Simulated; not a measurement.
**HgS: the band gap up the ladder of functionals**

The task here is to estimate one member of a computed series from the others.

Code: an electronic-structure code. PAW datasets, plane waves. Computed at 0 K without zero-point motion; spin polarisation is off.

### The structure to begin with

The cell was relaxed beforehand with r2SCAN+rVV10.

It is trigonal, P3_221 (No. 154); conventional cell a = 4.160 Å, c = 9.536 Å, 23.82 Å³ an atom. Around Hg lie 2 S at 2.39 Å; around S lie 2 Hg at 2.39 Å.

Coordinates:

```cif
data_structure
_symmetry_space_group_name_H-M 'P3_221'
_symmetry_Int_Tables_number 154
_cell_length_a 4.1602
_cell_length_b 4.1602
_cell_length_c 9.5359
_cell_angle_alpha 90.000
_cell_angle_beta 90.000
_cell_angle_gamma 120.000
_cell_volume 142.93
loop_
_atom_site_label
_atom_site_type_symbol
_atom_site_symmetry_multiplicity
_atom_site_Wyckoff_symbol
_atom_site_fract_x
_atom_site_fract_y
_atom_site_fract_z
_atom_site_occupancy
Hg1 Hg 3 a 0.27697 0.00000 0.66667 1
S1 S 3 b 0.50758 0.00000 0.16667 1
```

Set-up of the first run:

File input.yaml:

```yaml
crystal:
  lattice:
    - [4.1601842134, 0.0, 0.0]
    - [-2.0800921067, 3.6028252132, 0.0]
    - [0.0, 0.0, 9.5359300471]
  atoms:
    - { symbol: Hg, position: [0.276972253, 0.0, 0.6666666667] }
    - { symbol: Hg, position: [0.723027747, 0.723027747, 0.0] }
    - { symbol: Hg, position: [0.0, 0.276972253, 0.3333333333] }
    - { symbol: S, position: [0.5075750126, 0.0, 0.1666666667] }
    - { symbol: S, position: [0.4924249874, 0.4924249874, 0.5] }
    - { symbol: S, position: [0.0, 0.5075750126, 0.8333333333] }
kpoints:
  mp_grid: { grid: [12, 12, 4] }
  band_path:
    path:
      - [[0.0, 0.0, 0.0], [0.5, 2.505204222059e-17, 2.755385439103e-21], [0.3333333333333, 0.3333333333333, -6.242347329369e-20], [0.0, 0.0, 0.0], [5.200848804526e-37, -2.094556150972e-37, 0.5], [0.5, 2.504272740979e-17, 0.5], [0.3333333333333, 0.3333333333333, 0.5], [5.200848804526e-37, -2.094556150972e-37, 0.5]]
      - [[0.5, 2.504272740979e-17, 0.5], [0.5, 2.505204222059e-17, 2.755385439103e-21]]
      - [[0.3333333333333, 0.3333333333333, 0.5], [0.3333333333333, 0.3333333333333, -6.242347329369e-20]]
    npoints: 10
hamiltonian:
  xc: pbe
scf:
  occupations: { method: fermi_dirac, width: 0.02 }
  n_extra_bands: 5
output:
  forces: true
  stress: true
  eigenvalues: true
```

Run with:

```bash
$ dft run input.yaml --threads 2 --pin off --max-ram 29491MiB --backend cpu --events-out ev --progress --plain --runs-dir out
```

Steps of the session up to this table: PBE band path; r2SCAN; Single point with HSE06; PBE+SOC at the same geometry; PBE0; Single point with LDA; DDH-PBE0; Single point with r2SCAN0.

One table of the session follows, with a row left open; its other results are not shown here.

```
   level  gap (eV)
     PBE         ?
  r2SCAN      1.66
   HSE06      2.21
 PBE+SOC      1.36
    PBE0      2.87
     LDA      1.26
DDH-PBE0      2.06
 r2SCAN0      3.07
```

**Question.** Estimate the row for PBE.

The run gave: gap (eV): 1.38. In the column «gap (eV)» it lies between PBE+SOC (1.36) and r2SCAN (1.66).

Meshes: PBE 12×12×4, r2SCAN 12×12×4, HSE06 6×6×2, PBE+SOC 12×12×4, PBE0 6×6×2, LDA 12×12×4, DDH-PBE0 6×6×2, r2SCAN0 6×6×2

What this shows: The gap runs from 1.26 eV (LDA) to 3.07 eV (r2SCAN0). PBE reaches 63 % of the HSE06 value, and r2SCAN 75 %. PBE0 lies 0.66 eV above HSE06, which differs from it by screening the long-range exchange.

Limits of these values: Warnings in the runs' records: stress scf threshold loose, stress exchange threshold loose.

Run times: 8 timed runs behind this (inputs of 6 atoms) took 9.9 s to 2 min of wall time each (median 44 s), on 2 threads of AMD EPYC 7R13 (Zen 3), plus one NVIDIA H100 GPU for 5 of the runs. For example: LDA single point, 17 s on 2 threads; PBE band structure, 25 s on 2 threads; r2SCAN single point, 29 s on 2 threads; HSE06 single point, 58 s on one NVIDIA H100 GPU, with 2 threads; PBE0 single point, 63 s on one NVIDIA H100 GPU, with 2 threads; r2SCAN0 single point, 79 s on one NVIDIA H100 GPU, with 2 threads. Each time covers all that its run computed. The hosts were shared with other jobs. The program was a development build.
